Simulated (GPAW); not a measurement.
ZrH2 in GPAW: convergence with k mesh

Crystal: ZrH2.

```
Zr H
1.0
     0.00000    2.40923    2.40923
     2.40923    0.00000    2.40923
     2.40923    2.40923    0.00000
Zr H
1 2
Direct
  0.00000 0.00000 0.00000
  0.25000 0.25000 0.25000
  0.75000 0.75000 0.75000
```

The cell is a database's computed one.

- Program: GPAW 26.7.0
- Task: convergence study
- Functional: PBE
- Potentials or basis: GPAW PAW data sets (gpaw-data 1.2.1)
- Cutoff: 600 eV
- Basis: pw
- k mesh: 2 × 2 × 2
- Occupations: fermi-dirac, width 0.05 eV
- Spin: no spin polarisation

These are the settings of the first run; the series varies k mesh, with any setting tied to it.

Hardware: 1 thread of Intel(R) Xeon(R) Platinum 8375C CPU @ 2.90GHz (Ice Lake) (shared host).

```csv
k mesh,"energy less the tightest run, at zero smearing (meV/atom)",pressure (GPa),SCF cycles,CPU time (s),peak memory (GiB)
2 × 2 × 2,251.67,8.73,9,3.1,0.14
3 × 3 × 3,25.46,-0.10,8,3.2,0.14
4 × 4 × 4,-0.60,-1.65,8,3.8,0.14
5 × 5 × 5,-5.58,-1.67,8,4.2,0.14
6 × 6 × 6,-2.76,-1.69,8,4.9,0.14
7 × 7 × 7,0.20,-1.63,8,5.6,0.14
9 × 9 × 9,-0.05,-1.62,8,7.7,0.15
10 × 10 × 10,0.45,-1.61,8,9.5,0.15
13 × 13 × 13,0.00,-1.63,8,15,0.17
```

Against the tightest run, the energy stays within 1 meV/atom from 7 × 7 × 7 on; the pressure stays within 0.1 GPa from 4 × 4 × 4 on. Meshes of other sizes hit other points, so gaps and Fermi surfaces needn't settle smoothly. The tightest run that finished is the yardstick and may itself not be fully converged.
